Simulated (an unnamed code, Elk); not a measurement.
# CeMg: a sweep of one setting

```yaml
crystal:
  lattice:
    - [3.83872, 0.00000, 0.00000]
    - [0.00000, 3.83872, 0.00000]
    - [0.00000, 0.00000, 3.83872]
  atoms:
    - { symbol: Ce, position: [0.50000, 0.50000, 0.50000] }
    - { symbol: Mg, position: [0.00000, 0.00000, 0.00000] }
```

Atoms are numbered in the order listed.

The cell is the one relaxed in the Materials Project (mp-1062), not relaxed further here; entries there can be hypothetical.

Semilocal functionals without a Hubbard term describe localised f shells poorly; where the shell is localised, the real material differs.

Spin–orbit coupling is left out, though it moves levels of the heavy atoms by tenths of an eV or more.

Sphere radii of the base run: Ce 2.80, Mg 2.20 bohr.

Method: Elk 11.2.3 with local patches, DFT, PBE, all-electron APW+lo, Dirac cores, scalar-relativistic bands.

Sampling and basis: a Γ-centred 8×8×8 k mesh, Fermi–Dirac smearing of 0.0816 eV, R·Kmax = 8 on the mean sphere radius, lmax = 10, no spin polarisation; Elk's stock basis has no local orbital for empty d or f shells, so empty levels can lie too high; the unnamed code's LAPW agrees with Elk's plain run of this crystal in finding no gap (where the two part, Elk's levels and gaps are left out). One setting is then changed at a time.

| rgkmax | free energy less the base's (meV/atom) | Ce1 1s below the Fermi level (eV) | charge in the sphere of Ce1 (e) | loops | basis size at Γ |
| --- | --- | --- | --- | --- | --- |
| 8.0 (base) | 0.0 | 40230.60 | 55.671 | 23 | 241 |
| 4 | 2852 | 40230.93 | 55.416 | 23 | 65 |
| 6 | ? | 40230.69 | 55.650 | 24 | 119 |
| 5.5 | ? | 40230.78 | 55.629 | 24 | 119 |

Q: Give the missing entry: row "5.5", column "free energy less the base's (meV/atom)".

A: 429.

Q: What belongs in the row "6", column "free energy less the base's (meV/atom)"?

A: 205.

Wall-clock times with 2 atoms in the input: unnamed code, 23 s, on one thread of Arm Neoverse N1 (where recorded). Each time covers all that its run computed. Some hosts were shared, and the unnamed code was a development build.
